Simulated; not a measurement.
Input of a run:

Contents of input.yaml:

```yaml
crystal:
  lattice:
    - [-0.066779, 2.278877, 2.320764]
    - [2.325895, -0.046049, 2.300035]
    - [2.320739, 2.252992, -0.040894]
  atoms:
    - { symbol: Zr, position: [0.0, 0.0, 0.0], spin: -0.41 }
    - { symbol: B, position: [0.5, 0.5, 0.5] }
hamiltonian:
  xc: pbe
  pseudopotentials: { kind: paw }
  dispersion: d4
magnetization:
  spin_polarized: true
kpoints:
  mp_grid: { grid: [7, 8, 8] }
scf:
  occupations: { method: fermi_dirac, width: 0.1 }
  initial_density: { chi_scale: 0.3 }
output:
  forces: true
  stress: true
  eigenvalues: true
  xc_energy_on_converged_density: [lda, pbesol, rpbe, revpbe, blyp, r2scan]
```

Potentials or basis: built-in PAW.

Launch:

```bash
$ dft run input.yaml --threads 1 --pin off --max-ram 2560MiB --backend cpu --events-out ev --progress --plain --runs-dir out
```

**Question.** Estimate the pressure.

**Answer.** 30.5 GPa.

**Question.** Predict the net moment.

**Answer.** 0.00 μB per cell.

Stress tensor (GPa, compression positive):
```
23.75  1.72  1.60
 1.72 38.34  0.18
 1.60  0.18 29.32
```

Caveat: pairwise dispersion overbinds metals, which lowers pressure and volume; the starting moments weren't kept.

The run behind this (2 atoms in its input) took 12 s on one thread of Arm Neoverse V1, with a peak memory of 0.44 GiB. The host was shared, and the program was a development build.
